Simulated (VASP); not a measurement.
# CoO (P3m1) in VASP: a series of runs, part 2 of 2

VASP 6.6.1. The steps go on from the part before.

## 3. Single point, PBE, collinear spin, ferromagnetic start

INCAR

```
ADDGRID = F ; ALGO = Normal
EDIFF = 1E-6 ; ENCUT = 900
GGA = PE ; ISIF = 2
ISMEAR = 0 ; ISPIN = 2
LASPH = T ; LCHARG = F
LMAXMIX = 4 ; LORBIT = 11
LREAL = F ; LWAVE = F
MAGMOM = 2 2 0 0 ; NELM = 100
PREC = Accurate ; SIGMA = 0.05
```

KPOINTS

```
k-points
0
Gamma
  4 4 2
```

POSCAR

```
CoO
1.0
    3.1976457435      0.0000000000      0.0000000000
   -1.5988228718      2.7692424462      0.0000000000
    0.0000000000      0.0000000000      5.2287097100
Co O
2 2
Direct
    0.3333333333      0.6666666667      0.5033624100
    0.0000000000      0.0000000000      0.0034741400
    0.3333333333      0.6666666667      0.8715556000
    0.0000000000      0.0000000000      0.3716088500
```

Potentials or basis: VASP PAW PBE potentials, release 64 (Co, O).

Command:

```console
> cat potpaw_PBE.64/Co/POTCAR potpaw_PBE.64/O/POTCAR > POTCAR
> mpirun -np 1 vasp_std > vasp.out
```

OUTCAR:

```text
EDIFF = 1E-6
   ENCUT = 900
   GGA = PE
   ISIF = 2
   ISMEAR = 0
   ISPIN = 2
   LASPH = T
   LORBIT = 11
   LREAL = F
   NELM = 100
   PREC = Accurate

 Found      8 irreducible k-points:

 Following reciprocal coordinates:
            Coordinates               Weight
  0.000000  0.000000  0.000000      1.000000
  0.250000  0.000000  0.000000      6.000000
  0.500000  0.000000  0.000000      3.000000
  0.250000  0.250000  0.000000      6.000000
  0.000000  0.000000  0.500000      1.000000
  0.250000  0.000000  0.500000      6.000000
   k-points           NKPTS =      8   k-points in BZ     NKDIM =      8   number of bands    NBANDS=     21
   number of dos      NEDOS =    301   number of ions     NIONS =      4
   total plane-waves  NPLWV =  55296
   dimension x,y,z NGX =    32 NGY =   32 NGZ =   54
   dimension x,y,z NGXF=    64 NGYF=   64 NGZF=  108
   ions per type =               2   2
   NGX,Y,Z   is equivalent  to a cutoff of  16.64, 16.64, 17.17 a.u.
   NGXF,Y,Z  is equivalent  to a cutoff of  33.27, 33.27, 34.34 a.u.
 SYSTEM =  unknown system
   PREC   = accura    normal or accurate (medium, high low for compatibility)
   ISTART =      0    job   : 0-new  1-cont  2-samecut
   ICHARG =      2    charge: 1-file 2-atom 10-const
   ISPIN  =      2    spin polarized calculation?
   LNONCOLLINEAR =      F non collinear calculations
   LSORBIT =      F    spin-orbit coupling
   LASPH  =      T    aspherical Exc in radial PAW
   ENCUT  =  900.0 eV  66.15 Ry    8.13 a.u.   7.82  7.82 12.79*2*pi/ulx,y,z
   NELM   =    100;   NELMIN=  2; NELMDL= -5     # of ELM steps
   EDIFF  = 0.1E-05   stopping-criterion for ELM
   LREAL  =      F    real-space projection
   EDIFFG = 0.1E-04   stopping-criterion for IOM
   NSW    =      0    number of steps for IOM
   IBRION =     -1    ionic relax: 0-MD 1-quasi-New 2-CG
   NFREE  =      0    steps in history (QN), initial steepest desc. (CG)
   ISIF   =      2    stress and relaxation
   ISYM   =      2    0-nonsym 1-usesym 2-fastsym
   POTIM  = 0.5000    time-step for ionic-motion
   TEBEG  =    0.0;   TEEND  =   0.0 temperature during run
   PSTRESS=    0.0 pullay stress
   NELECT =      30.0000    total number of electrons
   NUPDOWN=      -1.0000    fix difference up-down
   EMIN   =  10.00;   EMAX   =-10.00  energy-range for DOS
   EFERMI =   0.00;   METHOD = LEGACY
   ISMEAR =     0;   SIGMA  =   0.05  broadening in eV -4-tet -1-fermi 0-gaus
   EFERMI_NEDOS =   21; number of points for ismear=-14 and -15
   IALGO  =     38    algorithm
   IMIX   =      4    mixing-type and parameters
     AMIX     =   0.40;   BMIX     =  1.00
     AMIX_MAG =   1.60;   BMIX_MAG =  1.00
  volume/ion in A,a.u.               =      11.58        78.11
  Fermi-wavevector in a.u.,A,eV,Ry     =   1.416620  2.677023 27.304329  2.006812
  Thomas-Fermi vector in A             =   2.537935
   LORBIT       =     11    0 simple, 1 ext, 2 COOP (PROOUT), +10 PAW based schemes
   GGA     = PE    functional components
   LHFCALC =     F    Hartree Fock is set to
   AEXX    =    0.0000 exact exchange contribution
   IVDW    =     0    specifies the selected vdW correction
   LEPSILON=     F    determine dielectric tensor
   LRPA    =     F    only Hartree local field effects (RPA)
 spin polarized calculation
 Gauss-broadening in eV      SIGMA  =   0.05
  energy-cutoff  :      900.00
  volume of cell :       46.30
 maximum number of plane-waves:      2864
 NGX is ok and might be reduce to    32
   NGX = 15   NGY = 15   NGZ = 25

 number of electron      30.0000000 magnetization       5.8750185

 Free energy of the ion-electron system (eV)
  ---------------------------------------------------
  ext. energy  EPLUGINS =         0.00000000
  ---------------------------------------------------
  free energy    TOTEN  =       -26.60672855 eV

  energy without entropy =      -26.60338220  energy(sigma->0) =      -26.60505538

 E-fermi :   6.0812     XC(G=0): -11.1073

 val. band max:        5.9486702361   @ k =   0.0000   0.0000   0.0000
 cond. band min:       6.1091934699   @ k =   0.2500   0.2500   0.0000
 fundamental gap:      0.1605232338
 Fermi energy:         6.0812284235

 spin component 1

 k-point     1 :       0.0000    0.0000    0.0000
  band No.  band energies     occupation
      1     -13.9596      1.00000
      2     -13.3288      1.00000
      3      -1.0009      1.00000
      4      -0.2194      1.00000
      5      -0.0584      1.00000
      6      -0.0584      1.00000
[... 13 lines left out ...]
     20      11.4042      0.00000
     21      12.9923      0.00000

 k-point     2 :       0.2500    0.0000    0.0000
  band No.  band energies     occupation
      1     -13.6830      1.00000
      2     -13.2197      1.00000
      3      -0.6972      1.00000
      4      -0.4043      1.00000
      5      -0.0875      1.00000
      6       0.0939      1.00000
[... 13 lines left out ...]
     20      12.9701      0.00000
     21      13.5170      0.00000
[... 55 lines left out ...]
      5       0.0965      1.00000
      6       0.0965      1.00000
[... 13 lines left out ...]
     20       8.6298      0.00000
     21      15.9604      0.00000

 k-point     6 :       0.2500    0.0000    0.5000
  band No.  band energies     occupation
      1     -13.4497      1.00000
      2     -13.4469      1.00000
      3      -0.9096      1.00000
      4      -0.9088      1.00000
      5       0.1099      1.00000
      6       0.1117      1.00000
[... 13 lines left out ...]
     20       9.9324      0.00000
     21      15.6479      0.00000

 [... further k-points ...]

 spin component 2

 k-point     1 :       0.0000    0.0000    0.0000
  band No.  band energies     occupation
      1     -13.4041      1.00000
      2     -12.7419      1.00000
      3      -0.4542      1.00000
      4       1.0816      1.00000
      5       1.2487      1.00000
      6       1.2487      1.00000
[... 13 lines left out ...]
     20      11.9953      0.00000
     21      13.9500      0.00000

 k-point     2 :       0.2500    0.0000    0.0000
  band No.  band energies     occupation
      1     -13.1150      1.00000
      2     -12.6260      1.00000
      3       0.0438      1.00000
      4       0.3723      1.00000
      5       0.7859      1.00000
      6       1.2419      1.00000
[... 13 lines left out ...]
     20      13.9878      0.00000
     21      14.2257      0.00000
[... 55 lines left out ...]
      5       1.3154      1.00000
      6       1.3154      1.00000
[... 13 lines left out ...]
     20       9.4530      0.00000
     21      16.6080      0.00000

 k-point     6 :       0.2500    0.0000    0.5000
  band No.  band energies     occupation
      1     -12.8703      1.00000
      2     -12.8672      1.00000
      3      -0.1115      1.00000
      4      -0.1108      1.00000
      5       1.1766      1.00000
      6       1.1782      1.00000
[... 13 lines left out ...]
     20      10.7491      0.00000
     21      16.4712      0.00000

 [... further k-points ...]

------------------------ aborting loop because EDIFF is reached ----------------------------------------

  FORCE on cell =-STRESS in cart. coord.  units (eV):
  Direction    XX          YY          ZZ          XY          YZ          ZX
  --------------------------------------------------------------------------------------
  -------------------------------------------------------------------------------------
  Total        0.3925992      0.3925992      0.8122485     -0.0000000      0.0000000      0.0000000
  in kB       13.5854536     13.5854536     28.1069442     -0.0000000      0.0000000      0.0000000
  external PRESSURE =      18.4259505 kB  Pullay stress =       0.0000000 kB

 VOLUME and BASIS-vectors are now :
 -----------------------------------------------------------------------------
  energy-cutoff  :      900.00
  volume of cell :       46.30
      direct lattice vectors                 reciprocal lattice vectors
     3.197645743  0.000000000  0.000000000     0.312730077  0.180554794  0.000000000
    -1.598822872  2.769242446  0.000000000     0.000000000  0.361109588  0.000000000
     0.000000000  0.000000000  5.228709710     0.000000000  0.000000000  0.191251773

 POSITION                                       TOTAL-FORCE (eV/Angst)
 -----------------------------------------------------------------------------------
     -0.00000      1.84616      2.63194        -0.000000      0.000000     -0.247354
      0.00000      0.00000      0.01817         0.000000     -0.000000     -0.253631
     -0.00000      1.84616      4.55711        -0.000000     -0.000000      0.250864
      0.00000      0.00000      1.94303         0.000000     -0.000000      0.250120
 -----------------------------------------------------------------------------------
    total drift:                                0.000000     -0.000000      0.000059

  FREE ENERGIE OF THE ION-ELECTRON SYSTEM (eV)
  ---------------------------------------------------
  free  energy   TOTEN  =       -26.6067285543 eV

  energy  without entropy=      -26.6033822024  energy(sigma->0) =      -26.60505538

 total charge

# of ion       s       p       d       tot
------------------------------------------
    1        0.348   0.436   7.189   7.973
    2        0.348   0.436   7.189   7.972
    3        1.546   3.450   0.000   4.997
    4        1.546   3.451   0.000   4.997
--------------------------------------------------
tot          3.788   7.772  14.378  25.938

 magnetization (x)

# of ion       s       p       d       tot
------------------------------------------
    1        0.017   0.059   2.425   2.502
    2        0.017   0.059   2.426   2.502
    3        0.022   0.290   0.000   0.312
    4        0.022   0.290   0.000   0.311
--------------------------------------------------
tot          0.078   0.698   4.851   5.627
```

Wall time 63 s (1 thread of Intel Xeon Platinum 8375C at 2.90GHz (Ice Lake), shared host); peak memory 0.27 GiB.

These settings aren't checked as converged: the numbers below hold their error.

Results:

```
Free energy                                           : -26.6067 eV
Pressure                                              : 1.8 GPa
Largest force                                         : 0.254 eV/Å
Band gap on the k mesh                                : none (metal or under the smearing width)
Net moment                                            : 5.88 μB per cell
Site moments                                          : Co +2.50; O +0.31 μB
Valence electrons inside the program's atomic spheres : Co 7.97; O 5.00
```

Caveat: the k mesh is coarse (spacing up to 0.60 Å⁻¹), so the values aren't converged; semilocal functionals often make such compounds metallic where correlation or magnetic order opens a gap, which also shifts bond lengths.

## 4. Single point, PBE, collinear spin, ferromagnetic start

Edit INCAR of step 3 so:

```diff
@@ -1,3 +1,3 @@
 ADDGRID = F ; ALGO = Normal
-EDIFF = 1E-6 ; ENCUT = 900
+EDIFF = 1E-6 ; ENCUT = 300
 GGA = PE ; ISIF = 2
```

KPOINTS

```
k-points
0
Gamma
  7 7 4
```

POSCAR is that of step 3.

Potentials or basis: VASP PAW PBE potentials, release 64 (Co, O).

Command:

```console
> cat potpaw_PBE.64/Co/POTCAR potpaw_PBE.64/O/POTCAR > POTCAR
> mpirun -np 1 vasp_std > vasp.out
```

OUTCAR:

```text
EDIFF = 1E-6
   ENCUT = 300
   GGA = PE
   ISIF = 2
   ISMEAR = 0
   ISPIN = 2
   LASPH = T
   LORBIT = 11
   LREAL = F
   NELM = 100
   PREC = Accurate

 Found     28 irreducible k-points:

 Following reciprocal coordinates:
            Coordinates               Weight
  0.000000  0.000000  0.000000      1.000000
  0.142857  0.000000  0.000000      6.000000
  0.285714  0.000000  0.000000      6.000000
  0.428571  0.000000  0.000000      6.000000
  0.142857  0.142857  0.000000      6.000000
  0.285714  0.142857  0.000000     12.000000
   k-points           NKPTS =     28   k-points in BZ     NKDIM =     28   number of bands    NBANDS=     21
   number of dos      NEDOS =    301   number of ions     NIONS =      4
   total plane-waves  NPLWV =   9720
   dimension x,y,z NGX =    18 NGY =   18 NGZ =   30
   dimension x,y,z NGXF=    36 NGYF=   36 NGZF=   60
   ions per type =               2   2
   NGX,Y,Z   is equivalent  to a cutoff of   9.36,  9.36,  9.54 a.u.
   NGXF,Y,Z  is equivalent  to a cutoff of  18.72, 18.72, 19.08 a.u.
 SYSTEM =  unknown system
   PREC   = accura    normal or accurate (medium, high low for compatibility)
   ISTART =      0    job   : 0-new  1-cont  2-samecut
   ICHARG =      2    charge: 1-file 2-atom 10-const
   ISPIN  =      2    spin polarized calculation?
   LNONCOLLINEAR =      F non collinear calculations
   LSORBIT =      F    spin-orbit coupling
   LASPH  =      T    aspherical Exc in radial PAW
   ENCUT  =  300.0 eV  22.05 Ry    4.70 a.u.   4.52  4.52  7.38*2*pi/ulx,y,z
   NELM   =    100;   NELMIN=  2; NELMDL= -5     # of ELM steps
   EDIFF  = 0.1E-05   stopping-criterion for ELM
   LREAL  =      F    real-space projection
   EDIFFG = 0.1E-04   stopping-criterion for IOM
   NSW    =      0    number of steps for IOM
   IBRION =     -1    ionic relax: 0-MD 1-quasi-New 2-CG
   NFREE  =      0    steps in history (QN), initial steepest desc. (CG)
   ISIF   =      2    stress and relaxation
   ISYM   =      2    0-nonsym 1-usesym 2-fastsym
   POTIM  = 0.5000    time-step for ionic-motion
   TEBEG  =    0.0;   TEEND  =   0.0 temperature during run
   PSTRESS=    0.0 pullay stress
   NELECT =      30.0000    total number of electrons
   NUPDOWN=      -1.0000    fix difference up-down
   EMIN   =  10.00;   EMAX   =-10.00  energy-range for DOS
   EFERMI =   0.00;   METHOD = LEGACY
[... 40 lines left out ...]
 Fermi energy:         6.0468483393

 spin component 1

 k-point     1 :       0.0000    0.0000    0.0000
  band No.  band energies     occupation
      1     -14.1044      1.00000
      2     -13.4856      1.00000
      3      -1.0226      1.00000
      4      -0.2764      1.00000
      5      -0.0856      1.00000
      6      -0.0856      1.00000
[... 133 lines left out ...]
     20      13.1202      0.00000
     21      14.1934      0.00000

 [... further k-points ...]

 spin component 2

 k-point     1 :       0.0000    0.0000    0.0000
  band No.  band energies     occupation
      1     -13.5478      1.00000
      2     -12.8977      1.00000
      3      -0.4842      1.00000
      4       1.0189      1.00000
      5       1.2091      1.00000
      6       1.2091      1.00000
[... 133 lines left out ...]
     20      14.2264      0.00000
     21      14.9808      0.00000

 [... further k-points ...]

------------------------ aborting loop because EDIFF is reached ----------------------------------------

  FORCE on cell =-STRESS in cart. coord.  units (eV):
  Direction    XX          YY          ZZ          XY          YZ          ZX
  --------------------------------------------------------------------------------------
  -------------------------------------------------------------------------------------
  Total       -9.0057181     -9.0057181     -8.0825586      0.0000000      0.0000000     -0.0000000
  in kB     -311.6327365   -311.6327365   -279.6878418      0.0000000      0.0000000     -0.0000000
  external PRESSURE =    -300.9844383 kB  Pullay stress =       0.0000000 kB

 VOLUME and BASIS-vectors are now :
 -----------------------------------------------------------------------------
  energy-cutoff  :      300.00
  volume of cell :       46.30
      direct lattice vectors                 reciprocal lattice vectors
     3.197645743  0.000000000  0.000000000     0.312730077  0.180554794  0.000000000
    -1.598822872  2.769242446  0.000000000     0.000000000  0.361109588  0.000000000
     0.000000000  0.000000000  5.228709710     0.000000000  0.000000000  0.191251773

 POSITION                                       TOTAL-FORCE (eV/Angst)
 -----------------------------------------------------------------------------------
     -0.00000      1.84616      2.63194         0.000000      0.000000     -0.300421
      0.00000      0.00000      0.01817         0.000000      0.000000     -0.307512
     -0.00000      1.84616      4.55711        -0.000000      0.000000      0.304816
      0.00000      0.00000      1.94303        -0.000000      0.000000      0.303117
 -----------------------------------------------------------------------------------
    total drift:                                0.000003      0.000004     -0.001652

  FREE ENERGIE OF THE ION-ELECTRON SYSTEM (eV)
  ---------------------------------------------------
  free  energy   TOTEN  =       -26.9714952486 eV

  energy  without entropy=      -26.9698834279  energy(sigma->0) =      -26.97068934

 total charge

# of ion       s       p       d       tot
------------------------------------------
    1        0.347   0.436   7.181   7.964
    2        0.347   0.436   7.181   7.964
    3        1.653   3.525   0.000   5.178
    4        1.653   3.525   0.000   5.178
--------------------------------------------------
tot          4.000   7.922  14.361  26.284

 magnetization (x)

# of ion       s       p       d       tot
------------------------------------------
    1        0.017   0.061   2.454   2.532
    2        0.017   0.061   2.454   2.532
    3        0.023   0.297   0.000   0.319
    4        0.023   0.297   0.000   0.319
--------------------------------------------------
tot          0.079   0.716   4.907   5.702
```

Wall time 37 s (1 thread of Intel Xeon Platinum 8375C at 2.90GHz (Ice Lake), shared host); peak memory 0.15 GiB.

The run converged, but a check on its numbers failed (symmetry, net force, bounds or a known fault of this set-up), so they aren't taken as properties of the crystal.

Caveat: the cutoff lies under the usual one of these potentials, so the numbers hold a large basis-set error; the pressure on the cell as given is tens of GPa; semilocal functionals often make such compounds metallic where correlation or magnetic order opens a gap, which also shifts bond lengths.

## 5. The reference run

An earlier run on the cell as given: functional PBE; potentials or basis VASP PAW PBE potentials, release 64 (Co, O); cutoff 520 eV; k mesh 10 × 10 × 5; occupations fermi-dirac, width 0.05 eV; collinear spin, ferromagnetic start; starting moments [2.0, 2.0, 0.0, 0.0] μB.

- Pressure: 1.4 GPa
- Largest force: 0.310 eV/Å
- Band gap on the k mesh: none (metal or under the smearing width)
- Net moment: 5.85 μB per cell
- Site moments: Co +2.50; O +0.31 μB
- Valence electrons inside the program's atomic spheres: Co 7.97; O 5.00
